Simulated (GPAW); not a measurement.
Crystal: SnS2 (Berndtite-2T).

```xyz
3
Lattice="3.6390 0.0000 0.0000 -1.8195 3.1515 0.0000 0.0000 0.0000 5.8680" Properties=species:S:1:pos:R:3 pbc="T T T"
Sn    0.0000    0.0000    0.0000
S     1.8195    1.0505    4.4010
S     0.0000    2.1010    1.4670
```

Base run:

| Property | Result |
| --- | --- |
| Program | GPAW 26.7.0 |
| Functional | GLLB-SC |
| Potentials or basis | the program's PAW data sets (release 1.2.1) made for this functional |
| Cutoff | 400 eV |
| Basis | pw |
| k mesh | 7 × 7 × 4 |
| Occupations | fermi-dirac, width 0.001 eV |
| Spin | no spin polarisation |

Its results: band gap on the k mesh, kohn-sham part alone 1.82 eV, indirect (least direct gap 2.24 eV); electronic dielectric tensor (diagonal) 6.83, 6.83, 5.03.

Q: The run is repeated on the same cell with these changes: functional from GLLB-SC to LDA. What comes out?

A: Band gap on the k mesh 1.28 eV, indirect (least direct gap 1.73 eV); electronic dielectric tensor (diagonal) 8.51, 8.51, 6.44.

Caveats: the long-wavelength limit can be off by a per cent or two; spin-orbit coupling is left out, which moves the levels of the heavy elements; an odd mesh through Γ misses points on the zone boundary, where band edges often lie; a model potential gives levels but no total energy (some runs); response on these states lacks terms of the Hamiltonian (some runs).

Of two timed runs behind this (inputs of 3 atoms), the shorter took 4 min of wall time and the longer 4.5 min, on one thread of AMD EPYC 7B13 (Zen 3). The hosts were shared, so the times are rough.
